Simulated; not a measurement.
Runs of the program on InRh. It takes space group Pm-3m (No. 221, cubic). The conventional cell has a = 3.196 Å, b = 3.196 Å, c = 3.196 Å, α = 90.00°, β = 90.00°, γ = 90.00°. In (site symmetry m-3m) has 8 Rh at 2.77 Å as nearest neighbours. Rh (site symmetry m-3m) has 8 In at 2.77 Å as nearest neighbours.

```csv
level,cutoff (eV),gap on the mesh (eV),pressure (GPa),relaxed volume (Å³/atom)
r2SCAN,500,none,0.0,16.45
revPBE,420,none,0.0,(b)
PBEsol,420,none,0.0,16.22
RPBE,420,none,0.0,(a)
LDA,420,none,0.0,15.78
```

Alike in all rows: task relaxation of cell and atoms; potentials or basis built-in PAW; no spin polarisation; cell relaxed; k mesh 8 × 8 × 8; smearing fermi-dirac 0.05 eV.

**Question.** Fill in the values left out.

**Answer.** (a) 17.38; (b) 17.26.

Caveats: the plane-wave basis is chosen anew once the cell has moved, so the energies of steps on either side of that aren't comparable; the PAW data sets come from PBE, with cores solved anew for the run's functional, which leaves a small shift of forces and pressure.

A k mesh can miss the band edges, and the runs leave out spin-orbit coupling on In, Rh.

A gap of «none» marks a metal or a gap under the smearing width.

Runs at the PBE level aren't shown here.

Wall time of the runs with 2 atoms in the input: PBEsol cell relaxation, 4 s; revPBE cell relaxation, 5 s; RPBE cell relaxation, 5.6 s; LDA cell relaxation, 6.5 s; r2SCAN cell relaxation, 7.1 s. They ran on 2 threads of Intel Xeon Platinum 8259CL (Skylake/Cascade Lake). This isn't a like-for-like benchmark. The hosts were shared, and the program was a development build.
